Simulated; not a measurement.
**What a trial cell of AlRu relaxes into**

These are results of DFT PBE, scalar-relativistic, plane waves, PAW, not measurements. Cutoff 420 eV, Gaussian smearing, Γ-centred meshes. Cell and atoms relax first on a coarse mesh and then on a finer one. In between, the cell is made exact in the group found at 0.06 Å. In metals the finer mesh still leaves noise of several meV/atom or more. The steps can't lower the symmetry of their start. No spin polarisation in the relaxation; trial moments died out in a coarse test.

The cell of AlRu is invented: species swapped into a database cell of WC (P-6m2, No. 187), with Al on the W sites and Ru on the C sites. Its size is a rough estimate.

```xyz
2
Lattice="3.0282 0.0000 0.0000 -1.5141 2.6225 0.0000 0.0000 0.0000 2.9553" Properties=species:S:1:pos:R:3 pbc="T T T"
Al    0.0000    0.0000    0.0000
Ru    1.5141    0.8742    1.4777
```

The zero of energy is the elements' standard structures at the same level; no fitted shifts are applied.

Problem. What does it relax into?

Solution. The symmetry stays P-6m2 (No. 187). The volume per atom grows by 20.4 %, from 11.7 to 14.1 Å³. The shortest distance goes from 2.29 Å (Al–Ru) to 2.56 Å (Al–Ru). The ratio c/a of the conventional cell changes by a factor of 1.38. The energy falls by about 0.75 eV/atom (the start's value is from the coarse mesh). Conventional cell: a = 2.896 Å, c = 3.889 Å. Around Al lie 6 Ru at 2.56 Å and 6 Al at 2.90 Å; Ru is surrounded by 6 Al at 2.56 Å and 6 Ru at 2.90 Å.

```
CELL_PARAMETERS angstrom
2.89595 0.00000 0.00000
-1.44798 2.50797 0.00000
0.00000 0.00000 3.88940
ATOMIC_POSITIONS crystal
Al 0.00000 0.00000 0.00000
Ru 0.66667 0.33333 0.50000
```

Problem. How does it come out in energy, and is it a metal?

Solution.

| Quantity | Value |
| --- | --- |
| Energy over the elements | −0.47 eV/atom |
| Gap on the 24×24×14 mesh of the 2-atom cell | 0 eV (a metal) |

The last run used Gaussian smearing of 0.10 eV. A structure relaxed within its symmetry needn't be a true minimum. In all, the 3 runs took 100 s on 1 thread of Intel(R) Xeon(R) Platinum 8259CL CPU @ 2.50GHz (Skylake/Cascade Lake), on a shared host. Another cell of AlRu relaxed alike, in Pm-3m (a cell as deposited in COD), lies 172 meV/atom lower, so this cell isn't the stable form at this level.
